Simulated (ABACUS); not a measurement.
# TlCl under changes of volume

One of the cells (28.179 Å³/atom); the others are scaled copies at fixed shape and fractional positions:

```
Tl Cl
1.0
     3.83400    0.00000    0.00000
     0.00000    3.83400    0.00000
     0.00000    0.00000    3.83400
Tl Cl
1 1
Cartesian
  0.0000 0.0000 0.0000
  1.9170 1.9170 1.9170
```

* Program: ABACUS 3.10.1
* Functional: PBEsol
* Potentials or basis: PseudoDojo NC SR 0.4.1 PBEsol standard
* Cutoff: 830 eV
* Density cutoff: 3320 eV
* Basis: plane waves
* k mesh: 7 × 7 × 7
* Occupations: fermi-dirac, width 0.05 eV
* Spin: no spin polarisation

```tsv
volume (Å³/atom)	energy over the lowest point (meV/atom)	pressure (GPa)	gap on the mesh (eV)
26.488	0.00	0.3	2.34
27.052	0.07	-0.4	2.37
27.615	2.23	-0.9	2.40
28.179	?	?	?
28.743	11.81	-1.8	2.45
29.306	18.81	-2.2	2.47
29.870	27.03	-2.5	2.49
```

What does the run at 28.179 Å³/atom give?

Energy over the lowest point 6.22 meV/atom; pressure -1.4 GPa; gap on the mesh 2.42 eV.

Worked out: A Birch-Murnaghan fit of order 3 (a polynomial in V^(-2/3)) to the other rows has its minimum at 26.75 Å³/atom with B0 = V·E''(V) = 30 GPa and B' = 5.2. It gives 6.22 meV/atom at 28.179 Å³/atom, against the run's 6.22, and -dE/dV = -1.4 GPa, against -1.4. A straight line through the other rows of the gap, of slope 1.25 eV per unit of ln V (its deformation potential), gives 2.42 eV, against the run's 2.42.

Energies are extrapolated to zero smearing.

Caveats: spin-orbit coupling is left out, which as a rule narrows the gap of such compounds by several tenths of an eV; an odd mesh through Γ misses points on the zone boundary, where band edges often lie.

Cost: 7 timed runs behind this (PBEsol equation of state; inputs of 2 atoms) took 2.7 to 3.9 s of wall time each (median 3.3 s), on 4 MPI ranks of Intel Xeon 6975P-C (Granite Rapids). Launch command: `OMP_NUM_THREADS=1 mpirun -np 4 abacus > log`. The hosts were shared with other jobs.
